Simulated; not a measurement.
# TiTe2 (P-3m1): relaxation of cell and atoms with PBEsol

Aim: the relaxation of cell and atoms of TiTe2 with PBEsol.

Program: an electronic-structure code. These are calculated values, not measurements. Logs are shortened: lines on timing, memory, paths and dates and some standing lists are left out, and cuts for length are marked.

## (1) The structure

Symmetry: P-3m1, No. 164, trigonal system. The conventional cell has a = 3.777 Å, b = 3.777 Å, c = 6.498 Å, α = 90.00°, β = 90.00°, γ = 120.00°. Around Te (site symmetry 3m) lie 3 Ti at 2.77 Å. Ti (site symmetry -3m) has 6 Te at 2.77 Å as nearest neighbours.

## (2) Relaxation of cell and atoms, PBEsol, target pressure 30 GPa, at which the enthalpy is minimised

File input.yaml:

```yaml
crystal:
  lattice:
    - [3.777, 0.0, 0.0]
    - [-1.8885, 3.2709779501, 0.0]
    - [0.0, 0.0, 6.498]
  atoms:
    - { symbol: Te, position: [0.3333333333, 0.6666666667, 0.7372] }
    - { symbol: Te, position: [0.6666666667, 0.3333333333, 0.2628] }
    - { symbol: Ti, position: [0.0, 0.0, 0.0] }
kpoints:
  mp_grid: { grid: [8, 8, 4] }
scf:
  occupations: { method: fermi_dirac, width: 0.05 }
hamiltonian:
  xc: pbesol
  pseudopotentials: { kind: all_electron, lapw: { basis_error: 0.002 } }
output:
  forces: true
  stress: true
relax:
  f_tol: 0.01
  max_steps: 60
  cell: { p_target: 30 }
```

Potentials or basis: all-electron LAPW, scalar-relativistic.

Launch:

```bash
$ dft run input.yaml --threads 2 --pin off --max-ram 8192MiB --backend cpu --events-out ev --progress --plain --runs-dir out
```

Standard output:

```text
Warning: RAYON_NUM_THREADS=2 ignored (pool sized by the plan → 2); use --threads N
The last accepted step is kept in <dir> (removed where the run ends without a failure and the disk answers)
LAPW: plane waves up to 7.888 Å⁻¹, error target 2.0e-3 eV per atom; small_component_spin mean_spin; Ti in spheres of 1.304 Å, 12 of its electrons in bands, Dirac shells []; Te in spheres of 1.383 Å, 24 of its electrons in bands, Dirac shells [] (how accurate: hamiltonian.pseudopotentials.lapw.basis_error, Limitations)
Engine: dft, aarch64-unknown-linux-gnu
Pseudopotentials: kind: all_electron
Pseudopotential: Te, LAPW, valence charge 24, lapw/all_electron/scalar/gaussian/Te, Koelling and Harmon's equation, gaussian nucleus
Pseudopotential: Ti, LAPW, valence charge 12, lapw/all_electron/scalar/gaussian/Ti, Koelling and Harmon's equation, gaussian nucleus
Functional definition: PBEsol
  exchange = pbesol_x
  correlation = pbesol_c
Crystal: 3 atoms, lattice volume = 80.279 Å³
Basis set: ecut = 237.05145528447142 eV, 665 PW (Γ), exchange–correlation at level 2
Bands: 36, of which v1, the nominal top of the filled ones, is band 30 counted from 1 (29 counted from 0)
Symmetry: 12 space group operations
Space group: P-3m1 (ITA 164), of the structure as read, at distance tolerance 4.3e-5 Å
k-points: 35 of 256
Non-local potential: Te, projectors of the file, none
Non-local potential: Ti, projectors of the file, none
Initial density: superposition of atomic densities (chi_scale 0.1, normalization cell, long waves kept (reshape's long-wave potential 0.06 eV rms))
Initial wavefunctions: plane waves of lowest kinetic energy (no species holds an atomic orbital)
Functional: x = pbesol(κ = 0.804, μ = 0.12345679012345678), c = pbesol(β = 0.046)
iter 1 solved again at ethr=2.09e-3 eV; its pass at ethr=1.00e-1 eV (dr2=1.26e0 eV) is discarded
SCF iter   1: F=—  HF=-392821.904814 eV  |F-HF|=—  |Δ(HF+E_count)|=         —  Δρ=2.07e-2  dr2=1.26e0  ethr=2.09e-3  ⟨swp⟩=2.0  Hψ=8605  notcnv=0
preconditioner: auto → LDOS  [metal: Δε(μ)=0.038 eV  Ē_g=6.942 eV  σ=0.050 eV  W_gap=0.18  n_scr=22 (ndim 8)  ℏωp=16.6 eV  f_vac=0.017  D(μ)=1.36/eV (n_scr^D=2)  β→1.0]
SCF iter   2: F=—  HF=-392821.912203 eV  |F-HF|=—  |Δ(HF+E_count)|=   7.39e-3  Δρ=1.78e-2  dr2=1.55e0  ethr=2.09e-3  ⟨swp⟩=3.3  Hψ=4213  notcnv=0
iter 3 solved again at ethr=1.88e-5 eV; its pass at ethr=2.09e-3 eV (dr2=1.13e-2 eV) is discarded
SCF iter   3: F=—  HF=-392821.609358 eV  |F-HF|=—  |Δ(HF+E_count)|=   3.03e-1  Δρ=3.11e-3  dr2=1.10e-2  ethr=1.88e-5  ⟨swp⟩=2.3  Hψ=6528  notcnv=0
SCF iter   4: F=—  HF=-392821.606693 eV  |F-HF|=—  |Δ(HF+E_count)|=         —  Δρ=9.23e-4  dr2=7.83e-4  ethr=1.84e-5  ⟨swp⟩=2.5  Hψ=3675  notcnv=0
the basis was enlarged: its passes take 34.1 KiB over the memory plan, 2 of 2 planned eigensolver slots
SCF iter   5: F=—  HF=-392821.606133 eV  |F-HF|=—  |Δ(HF+E_count)|=   5.60e-4  Δρ=2.79e-4  dr2=1.07e-4  ethr=1.31e-6  ⟨swp⟩=2.0  Hψ=3629  notcnv=0
SCF iter   6: F=—  HF=-392821.606126 eV  |F-HF|=—  |Δ(HF+E_count)|=   6.75e-6  Δρ=6.76e-5  dr2=3.31e-6  ethr=1.78e-7  ⟨swp⟩=2.0  Hψ=3628  notcnv=0
SCF iter   7: F=—  HF=-392821.606127 eV  |F-HF|=—  |Δ(HF+E_count)|=   9.79e-7  Δρ=1.48e-5  dr2=1.22e-7  ethr=5.51e-9  ⟨swp⟩=2.1  Hψ=3630  notcnv=0
SCF iter   8: F=-392821.606127 eV  HF=-392821.606127 eV  |F-HF|=1.11e-9  |Δ(HF+E_count)|=   1.80e-8  Δρ=2.74e-6  dr2=4.42e-9  ethr=2.04e-10  ⟨swp⟩=2.1  Hψ=3633  notcnv=0
SCF 1 converged in 8 iterations: F = -392821.606127 eV  dr2 = 4.42e-9
[... 83 lines left out ...]
iter 5 solved again at ethr=1.39e-11 eV; its pass at ethr=1.94e-10 eV (dr2=8.36e-9 eV) is discarded
SCF iter   5: F=-392820.258194 eV  HF=-392820.258194 eV  |F-HF|=4.25e-9  |Δ(HF+E_count)|=   2.40e-8  Δρ=2.88e-6  dr2=8.39e-9  ethr=1.39e-11  ⟨swp⟩=2.0  Hψ=6213  notcnv=0
SCF 7 converged in 5 iterations: F = -392820.258194 eV  dr2 = 8.39e-9
relax step   7: F+E_penalty+E_count = -392820.25819356 eV  Δ(F+E_penalty+E_count) = -5.207e-3 eV  max|allowed force component| = 2.185e-4 eV/Å  Δτ_max = 0.0003 Å  P = +29.992 GPa  Ω = 55.903 Å³  (5 SCF iters, accepted)
Basis set: ecut = 301.7315620513397 eV, 677 PW (Γ), exchange–correlation at level 2
iter 1 solved again at ethr=1.90e-11 eV; its pass at ethr=1.00e-1 eV (dr2=1.14e-8 eV) is discarded
SCF iter   1: F=—  HF=-392820.258215 eV  |F-HF|=—  |Δ(HF+E_count)|=         —  Δρ=1.35e-5  dr2=1.17e-8  ethr=1.90e-11  ⟨swp⟩=6.2  Hψ=10905  notcnv=0  reapply=33
SCF iter   2: F=-392820.258214 eV  HF=-392820.258214 eV  |F-HF|=4.30e-8  |Δ(HF+E_count)|=   1.07e-6  Δρ=7.08e-6  dr2=4.61e-9  ethr=1.90e-11  ⟨swp⟩=3.0  Hψ=3859  notcnv=0
SCF 8 converged in 2 iterations: F = -392820.258214 eV  dr2 = 4.61e-9
relax step   8: F+E_penalty+E_count = -392820.25821362 eV  Δ(F+E_penalty+E_count) = -2.007e-5 eV  max|allowed force component| = 2.563e-4 eV/Å  Δτ_max = 0.0000 Å  P = +29.992 GPa  Ω = 55.903 Å³  stress off target by 1.04e-2 GPa  SCF on the basis re-selected at this cell (its energy is not comparable with the rows above)  (2 SCF iters)
basis re-selected at this cell: Δ(F+E_penalty+E_count) = -2.007e-5 eV, ΔP = +0.000 GPa vs the last step (what re-selecting the basis moved, after the strain that the cell walked since its last selection, with what the two solves' SCF thresholds leave and, on support functions, any second-order correction that the steps lacked; it is no measure of the basis error at this ecutwfc). This SCF's stress stands 1.04e-2 GPa from its target on what of the cell is left free (relax.cell.stress_tol is 5.00e-2 GPa) and its largest allowed force component is 2.56e-4 eV/Å (relax.f_tol is 1.00e-2 eV/Å): within both
SCF converged after 2 iterations
Free energy (F): -392820.258214 eV
Harris-Foulkes:  -392820.258214 eV  (|F-HF|=4.30e-8)
Internal energy: -392820.245595 eV  (E = F + TS)
E sigma→0 (E₀):  -392820.251905 eV
Entropy (-TS):   -0.012618 eV (-4.206 meV/atom)
Fermi energy:    19.456341 eV
--- Per-component energies (eV) ---
  E_band       = -1931.177024
  E_kinetic    = 413773.614617
  E_xc         = -10555.824260
  E_electrostatic = -796038.035952  (all electrons and nuclei)
  E_smearing   = -0.012618  (= −TS)
  E_closure    = 0.000000  (closes the sum)
  E_atoms      = -392805.220994  (free atoms, spherical and without spin; not in F)
  Σ components = -392820.258214   (vs F -392820.258214, Δ=0.00e0)
  Basis errors (estimates in eV, not in F): energy 1.2e-3 per atom: plane waves 1.2e-3 (6.7e-4 summed), levels above the bands 1.7e-35, relativity 1.4e-8, radial functions 2.6e-5, core shells 1.2e-5; eigenvalues (radial functions only) 3.3e-7; not estimated: angular momenta, meshes, grids; target (lapw.basis_error) 2.0e-3; muffin-tin radii Ti 1.155 Å, Te 1.226 Å
--- Forces (eV/Å), atoms counted from 1 ---
  atom   1  Te    -0.00000000     0.00000000    -0.00025628
  atom   2  Te     0.00000000    -0.00000000     0.00025628
  atom   3  Ti     0.00000000    -0.00000000     0.00000000
  max |Σ_I F_I| component: 7.72e-31 eV/Å
--- Stress (GPa, compression-positive) ---
       29.993298       0.000000       0.000000
        0.000000      29.993298      -0.000000
        0.000000      -0.000000      29.989645
  P = ⅓ Tr σ = 29.9921 GPa (299.921 kbar)
--- Relaxed structure (7 steps of the walk, 7 accepted, 1 SCFs on fresh bases) ---
  F+E_penalty+E_count = -392820.25821362 eV   max|allowed force component| = 2.563e-4 eV/Å   (the final SCF, on the basis selected at the relaxed cell)
  cell:  # Å, volume = 55.9033 Å³
    - [3.3178739654928986, 9.1619035887857e-33, -1.061089418127517e-16]
    - [-1.6589369827464493, 2.8733631406718643, 5.305447090637585e-17]
    - [-1.8255120569198026e-16, -8.412984480215212e-33, 5.86390241701083]
  atoms:
    - { symbol: Te, position: [0.3333333333333333, 0.6666666666666666, 0.7029632974057827] }
    - { symbol: Te, position: [0.6666666666666665, 0.3333333333333333, 0.2970367025942173] }
    - { symbol: Ti, position: [-2.4652461821769313e-34, 6.54725897664534e-35, 7.119004723409486e-19] }
```

Wall time 45 s (2 threads of Arm Neoverse V2, shared host); peak memory 0.41 GiB.

What came out:

| Item | Value |
| --- | --- |
| Free energy | -392820.2582 eV |
| Relaxed volume | 18.63 Å³/atom |
| Relaxed cell | a = 3.318 Å, b = 3.318 Å, c = 5.864 Å, α = 90.00°, β = 90.00°, γ = 120.00° |
| Space group after relaxing (to 0.05 Å) | P-3m1 (No. 164) |
| Energy change on relaxing (the enthalpy is what falls) | +449.3 meV/atom |
| Ionic steps | 8 |
| Pressure after relaxing | 30.0 GPa |

Step by step:
```csv
step,energy change (eV),largest force (eV/Å),volume (Å³)
1,0.0000,0.1286,80.28
2,0.1542,1.0188,69.24
3,0.7867,0.5087,59.65
4,1.6914,0.6112,54.33
5,1.3285,0.0343,56.01
6,1.3531,0.0043,55.88
7,1.3479,0.0002,55.90
8,1.3479,0.0003,55.90
```

Final structure:
```xyz
3
Lattice="3.3179 0.0000 0.0000 -1.6589 2.8734 0.0000 0.0000 0.0000 5.8639" Properties=species:S:1:pos:R:3 pbc="T T T"
Te    0.0000    1.9156    4.1221
Te    1.6589    0.9578    1.7418
Ti    0.0000    0.0000    0.0000
```

Caveat: the volume moved by over 15 %; this functional lacks dispersion, which binds the layers, so the pressure and a relaxed spacing across them are unreliable. The run has no spin-orbit coupling, so splittings on Te are missing.
